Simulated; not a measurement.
**NbRh: a vibration from a frozen displacement**

Theory: DFT r2SCAN, scalar-relativistic, plane waves, PAW. Settings: plane waves to 500 eV, k-mesh 16×16×12 (Γ-centred), Gaussian smearing 0.15 eV. No spin polarisation. Energies are free energies at this smearing, counted from the undisturbed cell; pressure is positive in compression.

Zero of the scan (as given, not relaxed at this level; it stands at 4.0 GPa, and it needn't be the usual structure):

```xyz
2
Lattice="2.8420 0.0000 0.0000 0.0000 2.8420 0.0000 0.0000 0.0000 3.8090" Properties=species:S:1:pos:R:3 pbc="T T T"
Nb    0.0000    0.0000    0.0000
Rh    1.4210    1.4210    1.9045
```

Every Nb atom is moved by x along the Cartesian unit vector (-0.513, -0.513, -0.688); the cell and all other atoms stay fixed. The cell's volume is 30.77 Å³; the moved atoms weigh 92.906 u together and the others 102.906 u. Some rows repeat others by symmetry and weren't run.

```csv
x (Å),ΔE (meV/cell),total force on the moved atoms along the move (eV/Å),pressure (GPa)
-0.1000,33.94,0.6827,4.7463
-0.0875,25.95,0.5958,4.5656
-0.0750,19.04,0.5095,4.4095
-0.0625,13.21,0.4237,4.2777
-0.0500,8.45,0.3384,4.1700
-0.0375,4.75,0.2535,4.0866
-0.0250,2.11,0.1688,4.0270
-0.0125,0.53,0.0843,3.9919
0.0000,0.00,0.0000,3.9798
0.0125,0.53,-0.0843,3.9919
0.0250,2.11,-0.1688,4.0270
0.0375,4.75,-0.2535,4.0866
0.0500,8.45,-0.3384,4.1700
0.0625,13.21,-0.4237,4.2777
0.0750,19.04,-0.5095,4.4095
0.0875,25.95,-0.5958,4.5656
0.1000,33.94,-0.6827,4.7463
```

Question: What frequency belongs to this motion?

Answer: The force constant is k = −dF/dx = 6.745 eV/Å², from the parabola through x = -0.0125, 0 and 0.0125. In every cell the moved atoms swing against the rest, so the mass is μ = m₁m₂/(m₁ + m₂) = 48.825 u, and ν̃ = 521.5 cm⁻¹ × √(|k|/μ) = 194 cm⁻¹, at this cell's pressure of 4.0 GPa. The pattern needn't be a normal mode: ν̃² is then a weighted mean of the squared nonzero frequencies at the zone centre of this cell, so it lies between the lowest and the highest of them.

Question: How far does the harmonic law reach?

Answer: At x = -0.100 Å, kx²/2 = 33.73 meV against the computed 33.94 meV (+0.6 %): the well is still close to harmonic there.

Question: The pressure changes with x². What does that say about the frequency under compression?

Answer: With E = k(V)x²/2, k ∝ V^(−2γ) and x scaling with the cell as V^(1/3), P − P0 = −∂E/∂V = (2γ − 2/3) ΔE/V. At x = 0.0250 Å, V(P − P0) = 30.77 × 0.04726 / 160.2 eV = 9.08 meV and ΔE = 2.11 meV, so γ = 1/3 + V(P − P0)/(2ΔE) = 2.48. This is the Grüneisen parameter of the motion under uniform scaling of the cell: shrinking the cell evenly by 1 % in volume raises the frequency by about 2.48 %.

In a metal these slopes depend on the k mesh and the smearing.

Timing: 9 of the runs behind this (r2SCAN single point; inputs of 2 atoms) took 33 s to 2.2 min of wall time each (median 99 s), on one thread of Arm Neoverse V1. Launch command: `dft run input.yaml --threads 1 --pin off --max-ram 2560MiB --backend cpu --events-out ev --progress --plain --runs-dir out`. The hosts were shared, so the times are rough. The program was a development build.
